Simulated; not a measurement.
Geometry optimisation: input, command and trajectory.

```yaml
crystal:
  lattice:
    - [4.3797259415, -4.3797259415, 4.3797259415]
    - [4.3797259415, 4.3797259415, -4.3797259415]
    - [-4.3797259415, 4.3797259415, 4.3797259415]
  atoms:
    - { symbol: Si, position: [0.5019884697, 0.0070266069, 0.2398296694] }
    - { symbol: Si, position: [0.7610206511, 0.7479788802, 0.2398476805] }
    - { symbol: Si, position: [-0.0160243551, 0.485652099, 0.2485151174] }
    - { symbol: Si, position: [0.2516096073, -0.0107001671, 0.4997267451] }
    - { symbol: Si, position: [0.2368867481, 0.2294389952, 0.2452592431] }
    - { symbol: Si, position: [0.5959018081, 0.8406969352, 0.5039045167] }
    - { symbol: Si, position: [0.7437396071, 0.4999282872, 0.5007636067] }
    - { symbol: Si, position: [0.0209108026, 0.0078742325, 0.7596294807] }
    - { symbol: Si, position: [-0.0015732484, 0.2444188966, 0.4997431161] }
    - { symbol: Si, position: [0.2352135403, 0.7368589199, 0.7509453986] }
    - { symbol: Si, position: [0.493541491, 0.4828881249, 0.7528584084] }
    - { symbol: Si, position: [0.7408853179, -0.0131179299, -0.0168497956] }
    - { symbol: Si, position: [0.76185805, 0.2668831755, 0.7596084929] }
    - { symbol: Si, position: [0.00033366, 0.7463379532, -0.0002733458] }
    - { symbol: Si, position: [0.2574913273, 0.5034980547, 0.0163609129] }
    - { symbol: Si, position: [0.5003332565, 0.2463342315, -0.0002760655] }
    - { symbol: C, position: [0.5156620798, 0.033575728, 0.4996915219] }
    - { symbol: C, position: [0.7897913195, 0.7637905672, 0.5000064312] }
    - { symbol: C, position: [-0.0120084881, 0.4900412563, 0.4997366159] }
    - { symbol: C, position: [0.2594839056, -0.0060191131, 0.7527552574] }
    - { symbol: C, position: [0.2428978485, 0.2355086025, 0.4985923617] }
    - { symbol: C, position: [0.4578550247, 0.7092443116, 0.7288162539] }
    - { symbol: C, position: [0.743919796, 0.5058943096, 0.7530487093] }
    - { symbol: C, position: [-0.004833667, -0.0104237017, -0.0075838191] }
    - { symbol: C, position: [0.0072349408, 0.2532264783, 0.7593936844] }
    - { symbol: C, position: [0.2508768776, 0.7484788778, 0.0070455756] }
    - { symbol: C, position: [0.5024809796, 0.4968830771, 0.0070757426] }
    - { symbol: C, position: [0.7476094891, -0.0064057056, 0.240122944] }
    - { symbol: C, position: [0.7435572441, 0.2411495257, -0.0076017821] }
    - { symbol: C, position: [0.0064529327, 0.7409611963, 0.2466984338] }
    - { symbol: C, position: [0.230673694, 0.4794325789, 0.2658815121] }
    - { symbol: C, position: [0.4960503376, 0.2587468383, 0.2455454402] }
    - { symbol: C, position: [0.3938275063, 0.6449204702, 0.5004614293] }
  host:
    lattice:
      - [0.0, 2.1898629708, 2.1898629708]
      - [2.1898629708, 0.0, 2.1898629708]
      - [2.1898629708, 2.1898629708, 0.0]
    atoms:
      - { symbol: Si, position: [0.25, 0.25, 0.25] }
      - { symbol: C, position: [0.0, 0.0, 0.0] }
total_charge: 2
basis:
  ecutwfc: 420
  xc_grid: 2
kpoints:
  mp_grid: { grid: [2, 2, 2], shift: [0.5, 0.5, 0.5] }
hamiltonian:
  xc: pbe
scf:
  occupations: { method: gaussian, width: 0.01 }
output:
  forces: true
  stress: false
  eigenvalues: true
  charged_corrections:
    defect_position: [0.5, 0.5, 0.5]
    epsilon: [[10.3878, 0.0, 0.0], [0.0, 10.3878, 0.0], [0.0, 0.0, 10.3878]]
  write_density: true
  write_potential: true
  elf: true
  volumetric_format: npy
relax:
  adjacent_minimum: "off"
  f_tol: 0.025
  max_steps: 45
```

```bash
dft run input.yaml --threads 4 --pin off --max-ram 10240MiB --backend cpu --events-out ev --progress --plain --runs-dir out
```

The calculation used DFT PBE, scalar-relativistic, plane waves, PAW.

The cell holds a point defect: C interstitial, charge +2.

Of 5 frames 5 are shown, positions in Å and forces in eV/Å; the SCF threshold varies from step to step.

```xyz
33
Lattice="4.3797 -4.3797 4.3797 4.3797 4.3797 -4.3797 -4.3797 4.3797 4.3797" Properties=species:S:1:pos:R:3:forces:R:3 pbc="T T T" step=1 free_energy_over_end_meV_per_atom=7.41
Si    1.1790   -1.1174    3.2182    0.3387    0.1564   -0.3806
Si    5.5585    0.9933    1.1076    0.1473   -0.1541   -0.1795
Si    0.9684    3.2856   -1.1088   -0.6448    0.4938   -0.4657
Si   -1.1335    1.0398    3.3375    0.1558    0.3125   -0.3487
Si    0.9682    1.0415    1.1068   -0.2962   -0.0151    0.8384
Si    4.0849    3.2791    1.1348   -0.0806    0.0012   -0.2063
Si    3.2537    1.1254    3.2610    0.0366   -0.2761    0.1715
Si   -3.2009    3.2699    3.3841    0.2419    0.1199    0.2162
Si   -1.1251    3.2661    1.1114    0.0377    0.0368   -0.0603
Si    0.9685    5.4860    1.0919   -0.8908    0.6806   -0.7082
Si    0.9792    3.2507    3.3440   -1.0266   -0.2871   -0.4047
Si    3.2612   -3.3761    3.2285    0.0921    0.3377    0.1391
Si    1.1787    1.1590    5.4947    0.0737    0.2744    0.0333
Si    3.2714    3.2661   -3.2685   -0.0798    0.0198    0.0286
Si    3.2613    1.1491   -1.0058    0.2131   -0.2058   -0.2521
Si    3.2714   -1.1137    1.1112    0.2097   -0.1755   -0.1611
C     0.2170    0.0771    4.2999   -0.2451   -0.0550    0.0445
C     4.6144    2.0760    2.3038   -0.5373    0.0717    0.0355
C    -0.0951    4.3876   -0.0101   -0.0604    0.1324   -0.0682
C    -2.1868    2.1340    4.4597    0.0076   -0.0714    0.1535
C    -0.0884    2.1513    2.2161    0.0830   -0.2076    0.3640
C     1.9196    4.2930    2.0910    1.4484   -1.0902   -0.1208
C     2.1757    2.2557    4.3406    0.5950   -0.3060    0.3091
C    -0.0336   -0.0577   -0.0087   -0.0046   -0.1025   -0.3063
C    -2.1852    4.4033    2.2486   -0.0550    0.0589   -0.0468
C     4.3460    2.2102   -2.1485    0.0508   -0.0071    0.0513
C     4.3460    0.0065    0.0555    0.1784    0.1849   -0.1154
C     2.1946   -2.2507    4.3541   -0.0799   -0.0030   -0.0487
C     4.3460   -2.2337    2.1671    0.0787   -0.1377    0.0140
C     2.1930    4.2974   -2.1365   -0.0063   -0.1423    0.0922
C     1.9456    2.2540    0.0750    1.0972    1.0240    1.1123
C     2.2304    0.0361    2.1147   -0.8894   -0.0492    0.3971
C     2.3575    3.2916    1.0922   -0.1897   -0.6192   -0.1271
33
Lattice="4.3797 -4.3797 4.3797 4.3797 4.3797 -4.3797 -4.3797 4.3797 4.3797" Properties=species:S:1:pos:R:3:forces:R:3 pbc="T T T" step=2 free_energy_over_end_meV_per_atom=2.00
Si    1.1740   -1.1182    3.2133    0.2037    0.1331   -0.2690
Si    5.5603    0.9894    1.1070    0.0517   -0.0947   -0.1112
Si    0.9604    3.2931   -1.1049   -0.3243    0.2240   -0.3105
Si   -1.1411    1.0439    3.3342    0.0955    0.1090   -0.1160
Si    0.9582    1.0533    1.1240   -0.1204   -0.1240    0.3515
Si    4.0976    3.2710    1.1269    0.0528    0.0669   -0.1100
Si    3.2458    1.1105    3.2601    0.0346   -0.0029    0.1284
Si   -3.1955    3.2687    3.3881    0.0456    0.1108    0.1328
Si   -1.1336    3.2672    1.1115   -0.0337    0.0804   -0.0599
Si    0.9630    5.4788    1.0886   -0.4957    0.4517   -0.3806
Si    0.9684    3.2387    3.3317   -0.5193   -0.0194   -0.1917
Si    3.2710   -3.3572    3.2350    0.0452   -0.0199   -0.0123
Si    1.1790    1.1687    5.4881    0.0485    0.1379    0.0137
Si    3.2749    3.2722   -3.2712   -0.0726   -0.0439   -0.0474
Si    3.2660    1.1457   -1.0164    0.1150   -0.0849   -0.0967
Si    3.2724   -1.1058    1.1087    0.1044   -0.1408   -0.1160
C     0.2108    0.0797    4.2963   -0.1654   -0.0071    0.0434
C     4.6055    2.0721    2.3075   -0.2722   -0.0310    0.0297
C    -0.1049    4.3869   -0.0083    0.0581    0.0092   -0.0276
C    -2.1872    2.1317    4.4687    0.0096   -0.0423    0.0049
C    -0.1049    2.1504    2.2223    0.1525   -0.0731    0.1718
C     1.9572    4.2755    2.0908    0.6720   -0.6083   -0.0703
C     2.1881    2.2546    4.3383    0.2615   -0.2451    0.2367
C    -0.0266   -0.0505   -0.0122   -0.0425    0.0190   -0.1137
C    -2.1933    4.4077    2.2439    0.0227   -0.0230    0.0022
C     4.3471    2.2095   -2.1548    0.0480   -0.0722    0.0534
C     4.3532    0.0089    0.0452    0.0250    0.0606   -0.0408
C     2.1863   -2.2468    4.3537    0.0298   -0.0119   -0.0214
C     4.3506   -2.2263    2.1631    0.0296   -0.0335    0.1114
C     2.1908    4.2924   -2.1342    0.0151   -0.0298    0.0453
C     1.9667    2.2673    0.0929    0.5277    0.5950    0.7108
C     2.2048    0.0310    2.1200   -0.4148   -0.0132    0.2634
C     2.3764    3.2724    1.1054   -0.1883   -0.2765   -0.2043
33
Lattice="4.3797 -4.3797 4.3797 4.3797 4.3797 -4.3797 -4.3797 4.3797 4.3797" Properties=species:S:1:pos:R:3:forces:R:3 pbc="T T T" step=3 free_energy_over_end_meV_per_atom=0.08
Si    1.1787   -1.1137    3.2042    0.0013    0.0303   -0.0082
Si    5.5596    0.9857    1.1029   -0.0029   -0.0245    0.0067
Si    0.9512    3.3006   -1.1108    0.0178   -0.0105    0.0271
Si   -1.1423    1.0491    3.3280    0.0258   -0.0194    0.0324
Si    0.9549    1.0532    1.1395   -0.0122    0.0192   -0.0361
Si    4.1241    3.2660    1.1113   -0.2849    0.0335   -0.0258
Si    3.2405    1.1107    3.2673   -0.0091    0.0009    0.0052
Si   -3.2005    3.2744    3.3932    0.0132   -0.0220    0.0134
Si   -1.1396    3.2685    1.1063    0.0353    0.0045    0.0237
Si    0.9508    5.4891    1.0772    0.0501   -0.0574    0.0246
Si    0.9566    3.2374    3.3231   -0.0187    0.0300   -0.0073
Si    3.2700   -3.3661    3.2305    0.0272   -0.0155   -0.0037
Si    1.1769    1.1744    5.4920    0.0272   -0.0043   -0.0491
Si    3.2708    3.2712   -3.2712    0.0163   -0.0044   -0.0171
Si    3.2700    1.1421   -1.0205   -0.0015    0.0590    0.0635
Si    3.2721   -1.1109    1.1065    0.0030    0.0382   -0.0019
C     0.2081    0.0871    4.2911    0.0268    0.0341   -0.0349
C     4.5939    2.0687    2.3096   -0.0125   -0.0165    0.0121
C    -0.1060    4.3873   -0.0093   -0.0274    0.0059   -0.0091
C    -2.1892    2.1312    4.4662   -0.0071    0.0157   -0.0133
C    -0.1052    2.1513    2.2262   -0.0312    0.0032   -0.0065
C     1.9867    4.2535    2.0888   -0.0403    0.0435   -0.0025
C     2.1915    2.2477    4.3497    0.0011   -0.0162    0.0034
C    -0.0287   -0.0463   -0.0098   -0.0046    0.0246    0.0178
C    -2.1976    4.4067    2.2444    0.0288   -0.0229   -0.0207
C     4.3490    2.2094   -2.1531    0.0137   -0.0588   -0.0354
C     4.3528    0.0076    0.0426   -0.0245   -0.0245   -0.0153
C     2.1840   -2.2488    4.3485    0.0122    0.0168    0.0067
C     4.3492   -2.2279    2.1689    0.0035    0.0229    0.0492
C     2.1898    4.2923   -2.1341   -0.0033   -0.0024   -0.0022
C     1.9811    2.2866    0.1197    0.0264   -0.0346   -0.0093
C     2.1918    0.0291    2.1302    0.0052   -0.0228   -0.0029
C     2.3966    3.2689    1.1041    0.1450   -0.0256    0.0159
33
Lattice="4.3797 -4.3797 4.3797 4.3797 4.3797 -4.3797 -4.3797 4.3797 4.3797" Properties=species:S:1:pos:R:3:forces:R:3 pbc="T T T" step=4 free_energy_over_end_meV_per_atom=0.00
Si    1.1789   -1.1146    3.2042    0.0028    0.0014   -0.0030
Si    5.5592    0.9865    1.1034    0.0005   -0.0033   -0.0029
Si    0.9537    3.3006   -1.1093   -0.0037   -0.0051   -0.0082
Si   -1.1400    1.0479    3.3291   -0.0029    0.0083   -0.0083
Si    0.9537    1.0527    1.1392   -0.0047   -0.0059   -0.0069
Si    4.1099    3.2712    1.1098    0.0171   -0.0021    0.0023
Si    3.2405    1.1113    3.2656   -0.0155   -0.0054    0.0051
Si   -3.1996    3.2735    3.3910   -0.0019    0.0019    0.0058
Si   -1.1368    3.2695    1.1071   -0.0065   -0.0028    0.0012
Si    0.9538    5.4860    1.0761   -0.0042    0.0110    0.0043
Si    0.9538    3.2383    3.3241    0.0006    0.0092   -0.0029
Si    3.2721   -3.3651    3.2322    0.0048    0.0076    0.0032
Si    1.1796    1.1732    5.4908    0.0004    0.0063    0.0016
Si    3.2725    3.2696   -3.2725    0.0016    0.0011    0.0020
Si    3.2704    1.1452   -1.0171    0.0122   -0.0153   -0.0164
Si    3.2724   -1.1100    1.1074    0.0030   -0.0018   -0.0001
C     0.2094    0.0877    4.2896   -0.0065   -0.0070    0.0079
C     4.5904    2.0718    2.3060   -0.0140    0.0082   -0.0106
C    -0.1056    4.3878   -0.0110    0.0056   -0.0051    0.0059
C    -2.1883    2.1310    4.4652   -0.0011    0.0029   -0.0011
C    -0.1058    2.1513    2.2259    0.0036    0.0022   -0.0031
C     1.9844    4.2547    2.0913   -0.0244   -0.0135    0.0113
C     2.1914    2.2476    4.3483    0.0021   -0.0051    0.0044
C    -0.0280   -0.0460   -0.0096    0.0019   -0.0135   -0.0037
C    -2.1942    4.4060    2.2437    0.0035    0.0193    0.0178
C     4.3510    2.2053   -2.1553    0.0043    0.0080    0.0050
C     4.3512    0.0074    0.0430    0.0033    0.0022    0.0135
C     2.1856   -2.2473    4.3500    0.0071   -0.0164   -0.0147
C     4.3513   -2.2271    2.1711    0.0082   -0.0039   -0.0077
C     2.1912    4.2917   -2.1338   -0.0008    0.0016   -0.0038
C     1.9832    2.2827    0.1208   -0.0257    0.0084    0.0039
C     2.1911    0.0281    2.1300    0.0026    0.0022    0.0046
C     2.3894    3.2676    1.1066    0.0269    0.0047   -0.0069
33
Lattice="4.3797 -4.3797 4.3797 4.3797 4.3797 -4.3797 -4.3797 4.3797 4.3797" Properties=species:S:1:pos:R:3:forces:R:3 pbc="T T T" step=5 free_energy_over_end_meV_per_atom=0.00
Si    1.1795   -1.1142    3.2041    0.0008   -0.0004   -0.0005
Si    5.5592    0.9864    1.1033    0.0013   -0.0013   -0.0012
Si    0.9531    3.3006   -1.1098    0.0031    0.0025    0.0003
Si   -1.1402    1.0485    3.3286    0.0007   -0.0014    0.0014
Si    0.9533    1.0524    1.1384    0.0019    0.0018    0.0009
Si    4.1114    3.2711    1.1094   -0.0006    0.0007   -0.0023
Si    3.2396    1.1110    3.2661   -0.0003   -0.0001    0.0001
Si   -3.1999    3.2732    3.3911    0.0025    0.0015    0.0019
Si   -1.1374    3.2693    1.1073    0.0004   -0.0004    0.0000
Si    0.9535    5.4865    1.0766    0.0038   -0.0020   -0.0020
Si    0.9537    3.2384    3.3243    0.0013   -0.0001   -0.0002
Si    3.2725   -3.3654    3.2318   -0.0047   -0.0015    0.0006
Si    1.1798    1.1735    5.4910    0.0012    0.0002   -0.0014
Si    3.2724    3.2696   -3.2721   -0.0009   -0.0003   -0.0016
Si    3.2714    1.1447   -1.0174   -0.0052    0.0020    0.0017
Si    3.2724   -1.1101    1.1074   -0.0005    0.0017   -0.0002
C     0.2097    0.0880    4.2896    0.0000   -0.0013    0.0014
C     4.5897    2.0717    2.3058   -0.0030    0.0019   -0.0026
C    -0.1058    4.3878   -0.0106   -0.0020    0.0005   -0.0012
C    -2.1884    2.1311    4.4653   -0.0008    0.0002   -0.0019
C    -0.1056    2.1513    2.2256   -0.0032   -0.0010    0.0006
C     1.9833    4.2537    2.0917    0.0027    0.0032   -0.0015
C     2.1914    2.2475    4.3488   -0.0002   -0.0010    0.0001
C    -0.0282   -0.0470   -0.0099    0.0011    0.0018    0.0010
C    -2.1941    4.4068    2.2448    0.0013   -0.0007   -0.0008
C     4.3513    2.2060   -2.1547    0.0016   -0.0024   -0.0009
C     4.3514    0.0073    0.0438   -0.0006   -0.0009   -0.0009
C     2.1860   -2.2482    4.3492    0.0011    0.0019    0.0006
C     4.3514   -2.2274    2.1706    0.0010    0.0007    0.0025
C     2.1910    4.2919   -2.1339   -0.0008    0.0012    0.0010
C     1.9819    2.2836    0.1210    0.0063   -0.0031    0.0033
C     2.1911    0.0283    2.1298   -0.0003   -0.0014    0.0007
C     2.3909    3.2683    1.1060   -0.0090   -0.0026    0.0010
```

Time: 29 s on 4 threads of AMD EPYC 7R43 64-Core Processor (Zen 3) (shared host), peak memory 0.93 GiB.